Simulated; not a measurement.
Geometry optimisation: input, command and trajectory.

```yaml
crystal:
  lattice:
    - [-3.2424325934, 3.2424325934, 2.5992100416]
    - [3.2424325934, -3.2424325934, 2.5992100416]
    - [3.2424325934, 3.2424325934, -2.5992100416]
  atoms:
    - { symbol: Zr, position: [0.163108072, 0.663108072, 0.8262161441] }
    - { symbol: Zr, position: [0.663108072, 0.836891928, 0.5] }
    - { symbol: Zr, position: [0.836891928, 0.336891928, 0.1737838559] }
    - { symbol: Zr, position: [0.336891928, 0.163108072, 0.5] }
    - { symbol: Ni, position: [0.75, 0.75, 0.0] }
    - { symbol: Ni, position: [0.25, 0.25, 0.0] }
basis:
  ecutwfc: 420
kpoints:
  mp_grid: { grid: [10, 10, 10] }
hamiltonian:
  xc: pbesol
scf:
  occupations: { method: gaussian, width: 0.1 }
output:
  forces: true
  stress: true
  eigenvalues: true
  write_density: true
  write_potential: true
  elf: true
  volumetric_format: npy
relax:
  adjacent_minimum: "off"
  f_tol: 0.01
  max_steps: 30
  cell: { stress_tol: 0.1, fix: [volume] }
```

```bash
dft run input.yaml --threads 1 --pin off --max-ram 2560MiB --backend cpu --events-out ev --progress --plain --runs-dir out
```

These are results of an electronic-structure code, DFT PBEsol, scalar-relativistic, plane waves, PAW, not measurements.

The volume is held at 1.03 times that of the relaxed cell.

Of 4 frames 3 are shown, positions in Å and forces in eV/Å; the SCF threshold varies from step to step. Steps run on the plane waves of an earlier cell, with a Pulay correction in the pressure. The basis is chosen afresh for the last frame, the zero of the energies, and at times for earlier ones too; energy and pressure can step there, also at an unchanged geometry. Where two frames share a geometry here, they differ by under 2 meV/atom and 0.3 GPa. The mark taken_back stands on steps that the optimiser undid.

```xyz
6
Lattice="-3.2424 3.2424 2.5992 3.2424 -3.2424 2.5992 3.2424 3.2424 -2.5992" Properties=species:S:1:pos:R:3:forces:R:3 pbc="T T T" step=1 free_energy_over_end_meV_per_atom=0.13 pressure_GPa=-3.69
Zr    4.3002    1.0577    0.0000    0.0338    0.0338    0.0000
Zr    2.1847    1.0577    2.5992   -0.0338    0.0338    0.0000
Zr   -1.0577    2.1847    2.5992   -0.0338   -0.0338    0.0000
Zr    1.0577    2.1847    0.0000    0.0338   -0.0338    0.0000
Ni    0.0000    0.0000    3.8988    0.0000    0.0000    0.0000
Ni    0.0000    0.0000    1.2996    0.0000    0.0000    0.0000
6
Lattice="-3.2398 3.2398 2.6035 3.2398 -3.2398 2.6035 3.2398 3.2398 -2.6035" Properties=species:S:1:pos:R:3:forces:R:3 pbc="T T T" step=2 free_energy_over_end_meV_per_atom=0.61 pressure_GPa=-3.48 taken_back
Zr    4.3103    1.0705    0.0000   -0.0922   -0.0922    0.0000
Zr    2.1693    1.0705    2.6035    0.0922   -0.0922    0.0000
Zr   -1.0705    2.1693    2.6035    0.0922    0.0922    0.0000
Zr    1.0705    2.1693    0.0000   -0.0922    0.0922    0.0000
Ni    0.0000    0.0000    3.9053    0.0000    0.0000    0.0000
Ni    0.0000    0.0000    1.3018    0.0000    0.0000    0.0000
6
Lattice="-3.2389 3.2389 2.6049 3.2389 -3.2389 2.6049 3.2389 3.2389 -2.6049" Properties=species:S:1:pos:R:3:forces:R:3 pbc="T T T" step=4 free_energy_over_end_meV_per_atom=0.00 pressure_GPa=-3.62
Zr    4.2997    1.0608    0.0000   -0.0015   -0.0015    0.0000
Zr    2.1781    1.0608    2.6049    0.0015   -0.0015    0.0000
Zr   -1.0608    2.1781    2.6049    0.0015    0.0015    0.0000
Zr    1.0608    2.1781    0.0000   -0.0015    0.0015    0.0000
Ni    0.0000    0.0000    3.9073    0.0000    0.0000    0.0000
Ni    0.0000    0.0000    1.3024    0.0000    0.0000    0.0000
```

The run took 2.2 min on 1 thread of Arm Neoverse V2, with other jobs on the host, peak memory 0.68 GiB.

Spin polarisation was left out, and a magnetic state may lie lower.